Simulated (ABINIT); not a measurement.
A run of ABINIT 10.8.3 (patched build) is set up as follows.

The input run.abi:

```
# Pseudopotentials
pp_dirpath "./"
pseudos "Pb.upf, Zr.upf, O.upf"

# Structure
acell 3*1.0
rprim
     7.9537306469     0.0000000000     0.0000000000
     0.0000000000     7.9537306469     0.0000000000
     0.0000000000     0.0000000000     7.9537306469
ntypat 3
znucl 82 40 8
natom 5
typat 1 2 3 3 3
xred
     0.5000000000     0.5000000000     0.5000000000
     0.0000000000     0.0000000000     0.0000000000
     0.0000000000     0.5000000000     0.0000000000
     0.0000000000     0.0000000000     0.5000000000
     0.5000000000     0.0000000000     0.0000000000

# Plane-wave basis
ecut 42.0

# k points
kptopt 1
ngkpt 6 6 6
nshiftk 1
shiftk 0.0 0.0 0.0

# Exchange and correlation
ixc -116133

# Bands and occupations
nband 27
occopt 3
tsmear 0.05 eV

# SCF cycle
nstep 100
tolvrs 1.0e-10

# Output
iomode 3
prtwf 0
prteig 0
prtebands 0
enunit 1
prtden 1
prtvha 1
prtvclmb 1
prtpot 1
prtelf 1
```

Potentials or basis: PseudoDojo NC SR PBEsol v0.4.1 standard.

The run is started by

```bash
$ abinit run.abi > log 2>&1
```

(1) Estimate the band gap on the k mesh.

(2) Predict the pressure.

Results:

(1) 2.20 eV, indirect (least direct gap 2.34 eV).

(2) -7.5 GPa.

Caveat: spin-orbit coupling is left out, which as a rule narrows the gap of such compounds by several tenths of an eV.

Time and hardware: the PBEsol single point behind this (5 atoms in its input) needed 2.6 min of wall time on one thread of Arm Neoverse V1. The host was shared with other jobs, which can slow a run.
